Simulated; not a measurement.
**FeI2: equation of state with r2SCAN**

Crystal: FeI2.

```
CELL_PARAMETERS angstrom
4.04000 0.00000 0.00000
-2.02000 3.49874 0.00000
0.00000 0.00000 6.75000
ATOMIC_POSITIONS crystal
I 0.66667 0.33333 0.75000
I 0.33333 0.66667 0.25000
Fe 0.00000 0.00000 0.00000
```

| Item | Value |
| --- | --- |
| Program | unnamed code |
| Task | equation of state |
| Functional | r2SCAN |
| Potentials or basis | all-electron LAPW, scalar-relativistic |
| Basis error allowed | 0.002 eV/atom |
| k mesh | 8 × 8 × 4 |
| Occupations | fermi-dirac, width 0.05 eV |
| Spin | collinear spin, ferromagnetic start |
| Starting moments | [0.0, 0.0, 3.0] μB |

* Equilibrium volume: 31.25 Å³/atom
* Bulk modulus at fixed shape and positions: 39 GPa
* Pressure derivative of the bulk modulus: 4.5

Energy against volume, from the lowest point:
```
volume (Å³/atom)  energy (meV/atom)
          29.895               7.59
          30.531               2.03
          31.167               0.00
          31.804               1.12
          32.440               5.09
          33.076              11.56
          33.712              20.31
```

All runs of the series together: 36 min on 4 threads of Arm Neoverse V2, on a shared host.

Caveat: the cell was scaled at fixed shape and fractional positions, which overstates the stiffness of a crystal with free parameters, most of all of layers and chains. Spin-orbit coupling is left out, which matters for the levels of I.
